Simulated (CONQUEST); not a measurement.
The system is SiTe2.

```
Te Si
1.0
     3.80047    0.00000    0.00000
     0.00000    6.58261    0.00000
     0.00000    0.00000    7.07909
Te Si
4 2
Cartesian
  0.0000 2.1942 5.4750
  1.9002 5.4855 5.4750
  0.0000 4.3884 1.6041
  1.9002 1.0971 1.6041
  0.0000 0.0000 0.0000
  1.9002 3.2913 0.0000
```

The cell comes from a database or a generator and needn't be the stable form of this composition.

```yaml
Program: CONQUEST 1.3
Task: single point
Functional: PBE
Potentials_or_basis: PseudoDojo NC PBE, DZP, grid cutoff 120 Ha
k_mesh: 7 × 4 × 4
Occupations: fermi-dirac, width 0.05 eV
Spin: no spin polarisation
```

On this cell: pressure 1.9 GPa; largest force 0.415 eV/Å; band gap on the k mesh none (metal or under the smearing width).

The same run follows on a disturbed copy (atoms moved at random, drawn with an rms of 0.05 Å):

```
Te Si
1.0
     3.80047    0.00000    0.00000
     0.00000    6.58261    0.00000
     0.00000    0.00000    7.07909
Te Si
4 2
Direct
  0.00177 0.34283 0.77046
  0.50177 0.84283 0.77046
  0.00145 0.65869 0.22765
  0.50145 0.15869 0.22765
  0.00309 0.00159 0.00045
  0.50309 0.50158 0.00045
```

What does the disturbed cell give?

The energy (extrapolated to zero smearing) moves by +3.0 meV/atom; pressure 1.5 GPa; largest force 0.415 eV/Å; band gap on the k mesh none (metal or under the smearing width).

Forces on the atoms (eV/Å):
```
Te   0.016 -0.225 -0.242
Te   0.016 -0.225 -0.242
Te   0.021  0.257  0.325
Te   0.021  0.257  0.325
Si  -0.024 -0.030 -0.093
Si  -0.024 -0.030 -0.093
```

Stress tensor (GPa, compression positive):
```
1.84 0.01 0.03
0.01 1.01 1.34
0.03 1.34 1.64
```

The forces don't sum to zero, so they hold noise of the program's grid.

Caveats: the box holds several primitive cells, so bands are folded and the points are those of the box's own zone; the basis of atomic orbitals isn't converged, which shifts pressures, moduli and gaps; this functional lacks dispersion, which binds the layers, so the pressure and a relaxed spacing across them are unreliable (some runs).

Run times: two timed runs behind this (PBE single point) took 55 s of wall time each, on one thread of AMD EPYC 7B13 (Zen 3). Launch command: `Conquest`. The hosts were shared with other jobs, which can slow a run.
